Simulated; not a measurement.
# What DFT gives for SrLi2GeS4

```
CELL_PARAMETERS angstrom
-3.28832 3.28832 3.89602
3.28832 -3.28832 3.89602
3.28832 3.28832 -3.89602
ATOMIC_POSITIONS crystal
Ge 0.50000 0.50000 0.00000
S 0.14205 0.53335 0.00000
S 0.46665 0.46665 0.60870
S 0.53335 0.14205 0.00000
S 0.85795 0.85795 0.39130
Sr 0.00000 0.00000 0.00000
Li 0.75000 0.25000 0.50000
Li 0.25000 0.75000 0.50000
```

Method: PBE, no spin polarisation; PAW, plane waves to 420 eV, 6×6×6 Γ-centred mesh, cold occupations (width 0.2586 eV), atoms fixed.

**Question.** Is the cell too large or too small?

**Answer.** The pressure is 1.1 GPa (compression positive), so with the atoms held at these fractions the cell would first expand.

**Question.** What is the band gap?

**Answer.** The gap is 2.19 eV, direct at the points sampled. A semilocal functional usually gives too small a gap.

**Question.** Where is the largest force?

**Answer.** The largest is on S2 (and as large on other atoms): 0.29 eV/Å, components (0.16, -0.16, -0.19). It makes 175° with the line to a nearest neighbour, Ge1 at 2.22 Å, pointing away from it.

**Question.** Is it stable against the elements?

**Answer.** -1.26 eV an atom against the elements' usual phases (free molecules for gases, crystals otherwise, with no correction for O₂ or N₂), so it is bound against them; other compounds may still compete. Relaxing would lower it.

Origin: a database entry at a rescaled volume. Caveats: wide smearing.

The run behind this (8 atoms in its input) took 89 s (wall time) on one thread (processor not recorded). The program was a development build.
